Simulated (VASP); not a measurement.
Wanted: the native input for a VASP 6.6.1 run.

```
Task                   : band structure
Functional             : PBE
Potentials or basis    : VASP PAW PBE potentials, release 64 (In_d_GW, As_GW)
Cutoff                 : 600 eV
k mesh                 : 7 × 7 × 4
Occupations            : fermi-dirac, width 0.05 eV
Spin                   : no spin polarisation
Further INCAR settings : ALGO = Normal; EDIFF = 1e-06
```

InAs:

```
CELL_PARAMETERS angstrom
4.31140 0.00000 0.00000
-2.15570 3.73378 0.00000
0.00000 0.00000 7.08879
ATOMIC_POSITIONS crystal
In 0.33333 0.66667 0.00059
In 0.66667 0.33333 0.50059
As 0.33333 0.66667 0.37491
As 0.66667 0.33333 0.87491
```

Measurements of this composition are mostly on another form, of space group No. 216.

The input as run:

POSCAR

```
InAs
1.0
    4.3113997005      0.0000000000      0.0000000000
   -2.1556998503      3.7337816665      0.0000000000
    0.0000000000      0.0000000000      7.0887855800
In As
2 2
Direct
    0.3333333333      0.6666666667      0.0005881400
    0.6666666667      0.3333333333      0.5005881400
    0.3333333333      0.6666666667      0.3749118600
    0.6666666667      0.3333333333      0.8749118600
```

INCAR.step1

```
ALGO     = Normal         # electronic algorithm
EDIFF    = 1E-6           # SCF threshold, eV
ENCUT    = 600            # plane-wave cutoff, eV
GGA      = PE             # functional
ISIF     = 2              # what is computed and relaxed
ISMEAR   = -1             # smearing method
LASPH    = True           # aspherical terms in the spheres
LCHARG   = True           # write CHGCAR
LREAL    = False          # projectors in reciprocal space
LWAVE    = False          # write WAVECAR
NELM     = 100            # most SCF steps
PREC     = Accurate       # precision mode
SIGMA    = 0.05           # smearing width, eV
```

KPOINTS.step1

```
k-points
0
Gamma
  7 7 4
```

INCAR.step2

```
ALGO     = Normal         # electronic algorithm
EDIFF    = 1E-6           # SCF threshold, eV
ENCUT    = 600            # plane-wave cutoff, eV
GGA      = PE             # functional
ICHARG   = 11             # starting density
ISIF     = 2              # what is computed and relaxed
ISMEAR   = 0              # smearing method
LASPH    = True           # aspherical terms in the spheres
LCHARG   = False          # write CHGCAR
LREAL    = False          # projectors in reciprocal space
LWAVE    = False          # write WAVECAR
NELM     = 100            # most SCF steps
PREC     = Accurate       # precision mode
SIGMA    = 0.05           # smearing width, eV
```

KPOINTS.step2

```
path GMKGALHA,LM,KH
15
line-mode
reciprocal
 0.0000000000  0.0000000000  0.0000000000  G
 0.5000000000  0.0000000000  0.0000000000  M

 0.5000000000  0.0000000000  0.0000000000  M
 0.3333333333  0.3333333333  0.0000000000  K

 0.3333333333  0.3333333333  0.0000000000  K
 0.0000000000  0.0000000000  0.0000000000  G

 0.0000000000  0.0000000000  0.0000000000  G
 0.0000000000  0.0000000000  0.5000000000  A

 0.0000000000  0.0000000000  0.5000000000  A
 0.5000000000  0.0000000000  0.5000000000  L

 0.5000000000  0.0000000000  0.5000000000  L
 0.3333333333  0.3333333333  0.5000000000  H

 0.3333333333  0.3333333333  0.5000000000  H
 0.0000000000  0.0000000000  0.5000000000  A

 0.5000000000  0.0000000000  0.5000000000  L
 0.5000000000  0.0000000000  0.0000000000  M

 0.3333333333  0.3333333333  0.0000000000  K
 0.3333333333  0.3333333333  0.5000000000  H
```

Potentials or basis: VASP PAW PBE potentials, release 64 (In_d_GW, As_GW).

Launch:

```bash
$ cat potpaw_PBE.64/In_d_GW/POTCAR potpaw_PBE.64/As_GW/POTCAR > POTCAR
$ cp INCAR.step1 INCAR
$ cp KPOINTS.step1 KPOINTS
$ mpirun -np 1 vasp_std > vasp.out
$ cp INCAR.step2 INCAR
$ cp KPOINTS.step2 KPOINTS
$ mpirun -np 1 vasp_std > vasp.out
```

It gave:

```
Band gap along the path : none (metal or under the smearing width)
```

Caveat: the log is that of the step along the path at fixed density, whose energy, stress, charges and moments have no meaning; spin-orbit coupling is left out, which moves the levels of the heavy elements; this crystal is a semiconductor, whose small gap the functional closes, so the metal is an error of the method.

Run time: 3.8 min on 1 thread of Intel(R) Xeon(R) 6975P-C (Granite Rapids), on a shared host, peak memory 0.6 GiB.
